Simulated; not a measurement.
# ZrO2 (Pca2_1) in the unnamed code: notebook

The runs below take ZrO2 through single point, with HSE06, PBE0.

Everything below comes from runs of the unnamed code. Logs are shortened: lines on timing, memory, paths and dates and some standing lists are left out, and cuts for length are marked.

## (1) The crystal as given

Symmetry: Pca2_1, No. 29, orthorhombic system. Conventional cell: a = 5.260 Å, b = 5.068 Å, c = 5.077 Å, α = 90.00°, β = 90.00°, γ = 90.00°. Zr (site symmetry 1) has 7 O at 2.05 to 2.26 Å as nearest neighbours. Around O (site symmetry 1) lie 4 Zr at 2.11 to 2.26 Å. O (site symmetry 1) has 3 Zr at 2.05 to 2.15 Å as nearest neighbours.

Measurements of this composition are mostly on another form, of space group No. 14.

## (2) Single point, HSE06

Contents of input:

```
crystal:
  lattice:
    - [5.26, 0.0, 0.0]
    - [0.0, 5.068, 0.0]
    - [0.0, 0.0, 5.077]
  atoms:
    - { symbol: Zr, position: [0.53, 0.733, 0.25] }
    - { symbol: Zr, position: [0.47, 0.267, 0.75] }
    - { symbol: Zr, position: [0.03, 0.267, 0.25] }
    - { symbol: Zr, position: [0.97, 0.733, 0.75] }
    - { symbol: O, position: [0.729, 0.463, 0.5] }
    - { symbol: O, position: [0.271, 0.537, 0.0] }
    - { symbol: O, position: [0.229, 0.537, 0.5] }
    - { symbol: O, position: [0.771, 0.463, 0.0] }
    - { symbol: O, position: [0.861, 0.932, 0.394] }
    - { symbol: O, position: [0.139, 0.068, 0.894] }
    - { symbol: O, position: [0.361, 0.068, 0.394] }
    - { symbol: O, position: [0.639, 0.932, 0.894] }
hamiltonian:
  xc: hse06
  pseudopotentials: { kind: paw }
kpoints:
  mp_grid: { grid: [4, 4, 4] }
scf:
  occupations: { method: fermi_dirac, width: 0.05 }
output:
  forces: true
  stress: true
  eigenvalues: true
```

Potentials or basis: unnamed-code PAW.

The log of the run:

```text
Warning: output.stress: scf.convergence.dr2_threshold = 1e-7 eV (the SCF's general default) is looser than the 1.2e-9 eV advised for a printed stress (1e-10 eV for each atom of the cell: 12). What an SCF threshold leaves in a stress goes as its square root, and in the free energy as the threshold itself, and one threshold admits the most on a small cell: of the crystals measured, under no hybrid functional and no lock of the moments, on runs that ended without the residual-converged pass, on stresses that held no estimate of that error, the worst erred by over 100 MPa in a component at 1e-7 eV an atom and by under 5 at 1e-10. Set scf.convergence.dr2_threshold to 1.2e-9 eV or tighter. The threshold is an SCF's pass mark: one that does not reach it within its budget of iterations ends unconverged, or closes short of it on a stop that the run arms, and scf.convergence.dr2_threshold's page says what that costs each kind of run
Warning: output.stress: scf.exx.energy_threshold = 1e-6 eV is looser than the 1.2e-7 eV advised for a stress under a hybrid functional (1e-8 eV for each atom of the cell: 12). Every SCF of the exchange loop can meet its threshold on dr2 while the loop round them stops early: no threshold on dr2 bounds what that leaves in the stress. Set scf.exx.energy_threshold to 1.2e-7 eV or tighter. The threshold is the loop's pass mark: a loop that does not reach it within its budget of cycles ends unconverged, and scf.exx.energy_threshold's page has the law
GPUs: using 1 of 1 available (devices: 1).
Engine: dft, x86_64-unknown-linux-gnu
Pseudopotentials: kind: paw
Pseudopotential: Zr, paw, valence charge 12, recommended cutoff 420 eV (normal), Zr.paw
Pseudopotential: O, paw, valence charge 6, recommended cutoff 420 eV (normal), O.paw
Functional definition: HSE06
  parameter a = 0.25
  parameter omega = 0.11/bohr
  exchange = pbe_x - a*pbe_x_sr(omega) + a*exact_x_sr(omega)
  correlation = pbe_c
device memory: the entry about to start is reckoned to put 2.5 GiB on a device that reports 59.9 GiB free (of which the cap on the GPU budget leaves the run 18.0 GiB)
GPU FFT provider: cuFFT
GPU libraries: cuBLAS 13.8.2, cuFFT 12.4.0, cuSOLVER 12.3.4
Crystal: 12 atoms, lattice volume = 135.341 Å³
Basis set: ecut = 420 eV, 2629 PW (Γ), exchange–correlation on 72×72×72 points (8 copies of the dense FFT grid, shifted against one another)
Bands: 60, of which v1, the nominal top of the filled ones, is band 48 counted from 1 (47 counted from 0)
Symmetry: 4 space group operations
Space group: Pca21 (ITA 29), of the structure as read, at distance tolerance 5.1e-5 Å
k-points: 27 of 64 (time reversal used)
Non-local potential: Zr, projectors of the file, l = 0: 3, l = 1: 2, l = 2: 2, l = 3: 2
Non-local potential: O, projectors of the file, l = 0: 2, l = 1: 2, l = 2: 1
PAW form: soft (Blöchl's): semilocal exchange-correlation on the pseudo side does not see the compensation charge
PAW frozen core: Zr, regenerated for the run's functional, and the local potential with it (the file was generated under x = pbe(κ = 0.804, μ = 0.2195149727645171), c = pbe(β = 0.06672455060314922))
PAW frozen core: O, regenerated for the run's functional, and the local potential with it (the file was generated under x = pbe(κ = 0.804, μ = 0.2195149727645171), c = pbe(β = 0.06672455060314922))
PAW one-centre angular grid: Zr, 590 points (default); XC on 64 Gauss nodes
PAW one-centre angular grid: O, 110 points (default); XC on 96 Gauss nodes
Initial density: superposition of atomic densities (neutral atoms: chi_scale 0, normalization atom), corrected by the library's trained network
Initial wavefunctions: pseudopotential atomic-orbital guess
GPU buffer pool allocated for 46656 grid points (all kernels)
GPU transforms: local potential and band sums: pruned to the plane-wave sphere, on 36×36×36
Functional: x = pbe(κ = 0.804, μ = 0.2195149727645171), c = pbe(β = 0.06672455060314922), warm-up for x = pbe(κ = 0.804, μ = 0.2195149727645171) + 0.25 (exact − pbe) at short range (hse, ω = 0.20786987370883472 Å⁻¹), c = pbe(β = 0.06672455060314922); HSE06 as pw.x's `hse` composes it (authors' and Libxc's form: `xc: wpbeh`)
SCF iter   1: F=—  HF=-21295.764243 eV  |F-HF|=—  |Δ(HF+E_count)|=         —  Δρ=4.47e-3  dr2=2.24e-2  ethr=1.77e-3  ⟨swp⟩=5.2  Hψ=7163  notcnv=0
preconditioner: auto → none  [insulator: Δε(μ)=3.943 eV  Ē_g=16.703 eV  σ=0.050 eV  W_gap=1.00  n_scr=32 (ndim 8)  ℏωp=29.9 eV  f_vac=0.004  D(μ)=0.00/eV (n_scr^D=0)]
[... 33 lines left out ...]
Exchange kernel: α = 0.2500, screened, ω = 0.2079 Å⁻¹, Wigner–Seitz truncation, v(0) = 1045.7240 eV·Å³, q-mesh 4×4×4, nearest image of the exchange supercell L = 20.27 Å, pair-density grid 32×30×30, without the augmentation charges, whose exchange is taken in its separable form by FFT convolution over the k-point mesh (sized by the pseudopotential files, 36×36×36 at the most), smooth part of the exact exchange by density-matrix convolution in up to 5.23 GiB of GPU memory as planned if the GPU has room (build and FFT work areas not counted)
Frozen-core exchange: fock
SCF iter   1: F=—  HF=-21304.466659 eV  |F-HF|=—  |Δ(HF+E_count)|=         —  Δρ=3.89e-5  dr2=1.01e-6  ethr=3.38e-7  ⟨swp⟩=5.5  Hψ=4156  notcnv=0
preconditioner: auto → none  [insulator: Δε(μ)=5.507 eV  Ē_g=19.173 eV  σ=0.050 eV  W_gap=1.00  n_scr=32 (ndim 8)  ℏωp=29.9 eV  f_vac=0.005  D(μ)=0.00/eV (n_scr^D=0)]
SCF iter   2: F=—  HF=-21304.466661 eV  |F-HF|=—  |Δ(HF+E_count)|=   1.71e-6  Δρ=2.16e-5  dr2=2.18e-7  ethr=9.22e-10  ⟨swp⟩=5.1  Hψ=4976  notcnv=0  defer=3
SCF iter   3: F=—  HF=-21304.466661 eV  |F-HF|=—  |Δ(HF+E_count)|=   3.37e-8  Δρ=9.33e-6  dr2=2.61e-8  ethr=1.99e-10  ⟨swp⟩=3.3  Hψ=3158  notcnv=0
SCF iter   4: F=—  HF=-21304.466661 eV  |F-HF|=—  |Δ(HF+E_count)|=   8.40e-8  Δρ=2.88e-6  dr2=1.25e-8  ethr=2.23e-11  ⟨swp⟩=5.9  Hψ=5250  notcnv=0  defer=7
SCF iter   5: F=-21304.466661 eV  HF=-21304.466661 eV  |F-HF|=6.18e-11  |Δ(HF+E_count)|=   3.55e-9  Δρ=2.87e-7  dr2=2.65e-10  ethr=1.26e-11  ⟨swp⟩=3.1  Hψ=3543  notcnv=0
SCF 3 converged in 5 iterations: F = -21304.466661 eV  dr2 = 2.65e-10
  Residual-converged pass: ⟨swp⟩=3.0  Hψ=3523  notcnv=0  max |occ|·‖R‖ = 1.0e-6 eV (tolerance 1.1e-6 eV)  dr2=2.56e-10  dr2_onsite=4.63e-12  max |Δocc| = 0.0e0
hybrid outer 2: dexx = +1.171e-6 eV, tail = 1.64e-8 eV, Δε = 1.40e-3 eV (about 2.24e-5 eV left of the loop's levels), ΔF = 4.92e-3 eV/Å (tail 3.73e-4)
hybrid SCF converged: 2 outer / 15 inner (+2 warm-up), last move |dexx| = 1.17e-6 eV, tail = 1.64e-8 eV
Stability not checked: this state was not tested for a lower state beside it, because the functional holds exact exchange (a hybrid, or Hartree-Fock), whose exchange loop this test does not read (fock_operator; see scf.lower_state_search)
Free energy (F): -21304.466661 eV
Frozen-core exchange: fock
Harris-Foulkes:  -21304.466661 eV  (|F-HF|=6.18e-11)
Internal energy: -21304.466661 eV  (E = F + TS)
E sigma→0 (E₀):  -21304.466661 eV
Fermi energy:    12.955476 eV
--- Per-component energies (eV) ---
  E_band       = -486.252791
  E_kinetic    = 2757.948658
  E_local      = -4716.340579  (includes V_loc(G=0)·N_el)
  E_nonlocal   = 670.847673
  E_hartree    = 1560.067506
  E_xc         = -1000.681275
  E_vxc        = -1218.040055  (∫ρ·V_xc dr)
  E_exx        = -283.690578  (= α·E_x^exact, valence–valence)
  E_paw        = -13047.573516  (= ΣΔE_a)
  E_vpaw       = -533.442250  (= ΣTr[D̂ρ^β])
  E_aug_tail   = 0.019718  (compensation charges beyond the density's cutoff)
  E_ewald      = -7243.274588
  E_core_change = -1.789676  (= ΣΔE_core)
  E_smearing   = -0.000000  (= −TS)
  E_closure    = -0.000003  (closes the sum)
  Σ components = -21304.466661   (vs F -21304.466661, Δ=-7.28e-12)
--- Forces (eV/Å), atoms counted from 1 ---
  atom   1  Zr     0.05906031     0.24118019     0.06708772
  atom   2  Zr    -0.05906031    -0.24118019     0.06708772
  atom   3  Zr     0.05906031    -0.24118019     0.06708772
  atom   4  Zr    -0.05906031     0.24118019     0.06708772
  atom   5  O      0.05300481     0.08465883    -0.06236810
  atom   6  O     -0.05300481    -0.08465883    -0.06236810
  atom   7  O      0.05300481    -0.08465883    -0.06236810
  atom   8  O     -0.05300481     0.08465883    -0.06236810
  atom   9  O      0.16889286     0.12514061    -0.00473274
  atom  10  O     -0.16889286    -0.12514061    -0.00473274
  atom  11  O      0.16889286    -0.12514061    -0.00473274
  atom  12  O     -0.16889286     0.12514061    -0.00473274
  max |Σ_I F_I| component: 5.25e-5 eV/Å
--- Stress (GPa, compression-positive) ---
        0.250353       0.000000       0.000000
        0.000000      -1.082896       0.000000
        0.000000       0.000000       0.334479
  P = ⅓ Tr σ = -0.1660 GPa (-1.660 kbar)
--- Band table (eV; the first three rows and the last of 27) ---
  k-point 0: bands = ["-40.1744", "-40.1051", "-40.1036", "-40.0997", "-17.5237", "-17.5203", "-17.4988", "-17.0011", "-16.9053", "-16.8804", "-16.8644", "-16.8329", "-16.8016", "-16.6608", "-16.6361", "-16.6237", "-9.1891", "-7.9960", "-7.8719", "-7.8456", "-6.9943", "-6.9260", "-6.8888", "-6.6720", "4.6173", "4.7359", "4.8504", "5.2365", "5.4439", "5.4695", "7.0001", "7.0157", "7.1255", "7.2319", "7.5577", "7.7270", "8.0504", "8.1193", "8.2472", "8.6192", "8.7979", "8.9466", "9.0655", "9.2262", "9.4231", "9.9254", "10.0955", "10.2356", "16.3238", "16.3275", "16.5611", "16.9245", "16.9357", "17.1326", "17.3784", "17.7080", "17.8919", "18.1493", "18.3219", "18.4341"]
  k-point 1: bands = ["-40.1635", "-40.1106", "-40.1049", "-40.1038", "-17.4389", "-17.4387", "-17.4259", "-17.0935", "-16.9546", "-16.8880", "-16.8795", "-16.8469", "-16.7737", "-16.7281", "-16.6897", "-16.6635", "-8.8853", "-7.9604", "-7.8725", "-7.7914", "-7.1340", "-6.9805", "-6.9077", "-6.8036", "4.7438", "4.9083", "5.2264", "5.3849", "5.6010", "6.0436", "6.5746", "6.6327", "6.9109", "7.2402", "7.2729", "7.8336", "7.8699", "7.9734", "8.1708", "8.5070", "8.6310", "8.9053", "9.0881", "9.2872", "9.4162", "9.8707", "10.0087", "10.0922", "16.0417", "16.3309", "16.4105", "16.7436", "17.1337", "17.2873", "17.3751", "17.4238", "18.2343", "18.5039", "18.5303", "18.5432"]
  k-point 2: bands = ["-40.1371", "-40.1371", "-40.1043", "-40.1043", "-17.2816", "-17.2816", "-17.2768", "-17.2768", "-17.0588", "-17.0588", "-16.8596", "-16.8596", "-16.7481", "-16.7481", "-16.7213", "-16.7213", "-8.1954", "-8.1954", "-7.8982", "-7.8982", "-7.1028", "-7.1028", "-6.9474", "-6.9474", "5.0372", "5.0372", "5.9398", "5.9398", "5.9522", "5.9522", "6.3152", "6.3152", "6.6355", "6.6355", "7.5812", "7.5812", "7.6630", "7.6630", "8.1995", "8.1995", "8.4765", "8.4765", "9.2728", "9.2728", "9.8283", "9.8283", "9.9507", "9.9507", "15.9234", "15.9234", "16.4665", "16.4665", "17.3979", "17.3979", "17.4460", "17.4460", "18.5348", "18.5348", "18.6161", "18.6161"]
  k-point 26: bands = ["-40.1206", "-40.1206", "-40.1206", "-40.1206", "-17.4870", "-17.4870", "-17.4870", "-17.4870", "-16.7611", "-16.7611", "-16.7611", "-16.7611", "-16.7027", "-16.7027", "-16.7027", "-16.7027", "-8.2566", "-8.2566", "-8.2566", "-8.2566", "-6.8303", "-6.8303", "-6.8303", "-6.8303", "5.8369", "5.8369", "5.8369", "5.8369", "6.0784", "6.0784", "6.0784", "6.0784", "7.2920", "7.2920", "7.2920", "7.2920", "8.0164", "8.0164", "8.0164", "8.0164", "8.6824", "8.6824", "8.6824", "8.6824", "9.3434", "9.3434", "9.3434", "9.3434", "15.9411", "15.9411", "15.9411", "15.9411", "17.0522", "17.0522", "17.0522", "17.0522", "18.0825", "18.0825", "18.0825", "18.0825"]
```

It took 47 s on 1 × NVIDIA H100 80GB HBM3 with 2 threads of AMD EPYC 7R13 (Zen 3), shared host; peak memory 3.5 GiB.

Results:

```yaml
Free_energy: -21304.4667 eV
Pressure: -0.2 GPa
Largest_force: 0.257 eV/Å
Band_gap_on_the_k_mesh: 5.51 eV, indirect (least direct gap 5.65 eV)
```

Forces in eV/Å, atoms in the order of the input:
```
Zr   0.059  0.241  0.067
Zr  -0.059 -0.241  0.067
Zr   0.059 -0.241  0.067
Zr  -0.059  0.241  0.067
O    0.053  0.085 -0.062
O   -0.053 -0.085 -0.062
O    0.053 -0.085 -0.062
O   -0.053  0.085 -0.062
O    0.169  0.125 -0.005
O   -0.169 -0.125 -0.005
O    0.169 -0.125 -0.005
O   -0.169  0.125 -0.005
```

Caveat: the pressure holds a Pulay correction of +0.5 GPa for the finite cutoff; the PAW data sets come from PBE, with cores solved anew for the run's functional, which leaves a small shift of forces and pressure; the thresholds are loose for stress. A k mesh can miss the band edges.

## (3) Single point, PBE0

input, as its differences from that of step 2:

```diff
@@ -19,3 +19,3 @@
 hamiltonian:
-  xc: hse06
+  xc: pbe0
   pseudopotentials: { kind: paw }
```

Potentials or basis: unnamed-code PAW.

It took 76 s on 1 × NVIDIA H100 80GB HBM3 with 2 threads of AMD EPYC 7R13 (Zen 3), shared host; peak memory 3.6 GiB.

The run converged. Its results:

```
Free energy            : -21304.0987 eV
Pressure               : -0.1 GPa
Largest force          : 0.259 eV/Å
Band gap on the k mesh : 6.27 eV, indirect (least direct gap 6.41 eV)
```

Forces on the atoms (eV/Å):
```
Zr   0.051  0.245  0.067
Zr  -0.051 -0.245  0.067
Zr   0.051 -0.245  0.067
Zr  -0.051  0.245  0.067
O    0.055  0.081 -0.060
O   -0.055 -0.081 -0.060
O    0.055 -0.081 -0.060
O   -0.055  0.081 -0.060
O    0.170  0.126 -0.007
O   -0.170 -0.126 -0.007
O    0.170 -0.126 -0.007
O   -0.170  0.126 -0.007
```

Stress tensor (GPa, compression positive):
```
 0.35  0.00  0.00
 0.00 -0.99  0.00
 0.00  0.00  0.43
```

Levels at points of the mesh, in eV from the valence-band top:
```tsv
k point	band 44	band 45	band 46	band 47	band 48	band 49	band 50	band 51	band 52	band 53
(0.00, 0.00, 0.00)	-1.01	-0.81	-0.30	-0.13	0.00	6.86	6.86	7.10	7.47	7.48
(0.00, 0.00, -0.50)	-0.96	-0.40	-0.40	-0.28	-0.28	6.46	6.46	7.01	7.01	7.94
(0.00, -0.50, 0.00)	-0.89	-0.80	-0.45	-0.19	-0.14	6.27	6.75	6.88	7.39	7.51
(0.00, -0.50, -0.50)	-1.56	-1.00	-1.00	-0.41	-0.41	6.35	6.35	6.68	6.68	7.76
(-0.50, 0.00, 0.00)	-0.87	-0.71	-0.71	-0.46	-0.46	7.02	7.02	7.41	7.41	7.55
(-0.50, 0.00, -0.50)	-1.48	-0.76	-0.76	-0.76	-0.76	6.95	6.95	6.95	6.95	7.95
(-0.50, -0.50, 0.00)	-1.05	-0.80	-0.80	-0.51	-0.51	6.58	6.58	6.88	6.88	7.45
(-0.50, -0.50, -0.50)	-1.55	-0.89	-0.89	-0.89	-0.89	6.47	6.47	6.47	6.47	7.59
```

Caveat: the pressure holds a Pulay correction of +0.5 GPa for the finite cutoff; the PAW data sets come from PBE, with cores solved anew for the run's functional, which leaves a small shift of forces and pressure; the thresholds are loose for stress. A k mesh can miss the band edges.
